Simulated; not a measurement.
Here is a calculation.

The input input.yaml:

```yaml
crystal:
  lattice:
    - [3.184541456, 0.0, 0.0]
    - [-1.592270728, 2.7578938003, 0.0]
    - [0.0, 0.0, 21.67053472]
  atoms:
    - { symbol: Mo, position: [0.3333333333, 0.6666666667, 0.85116023] }
    - { symbol: Mo, position: [0.6666666667, 0.3333333333, 0.14883977] }
    - { symbol: S, position: [0.6666666667, 0.3333333333, 0.77962539] }
    - { symbol: S, position: [0.3333333333, 0.6666666667, 0.077251] }
    - { symbol: S, position: [0.6666666667, 0.3333333333, 0.922749] }
    - { symbol: S, position: [0.3333333333, 0.6666666667, 0.22037461] }
hamiltonian:
  xc: pbesol
  pseudopotentials: { kind: paw }
  dispersion: d3bj
kpoints:
  mp_grid: { grid: [10, 10, 2] }
scf:
  occupations: { method: fermi_dirac, width: 0.05 }
output:
  forces: true
  stress: true
relax:
  f_tol: 0.01
  max_steps: 40
  cell: { stress_tol: 0.05 }
```

Potentials or basis: built-in PAW.

Command:

```bash
$ dft run input.yaml --threads 2 --pin off --max-ram 5632MiB --backend cpu --events-out ev --progress --plain --runs-dir out
```

**Question.** Estimate the relaxed volume.

**Answer.** 16.34 Å³/atom.

**Question.** Predict the space group after relaxing (to 0.05 Å).

**Answer.** P6_3/mmc (No. 194).

**Question.** Predict the relaxed cell.

**Answer.** a = 3.109 Å, b = 3.109 Å, c = 11.711 Å, α = 90.00°, β = 90.00°, γ = 120.00°.

Forces in eV/Å, atoms in the order of the input:
```
Mo   0.000  0.000 -0.002
Mo   0.000  0.000  0.002
S    0.000  0.000 -0.003
S    0.000  0.000  0.002
S    0.000  0.000 -0.002
S    0.000  0.000  0.003
```

Caveat: the volume moved by over 15 %; the plane-wave basis is chosen anew once the cell has moved, so the energies of steps on either side of that aren't comparable; the PAW data sets come from PBE, with cores solved anew for the run's functional, which leaves a small shift of forces and pressure.

Time and hardware: the PBEsol+D3(BJ) cell relaxation behind this (6 atoms in its input) needed 5.5 min of wall time on 2 threads of Intel Xeon at 2.5 GHz (Skylake/Cascade Lake), with a peak memory of 0.55 GiB. The host was shared, and the program was a development build.
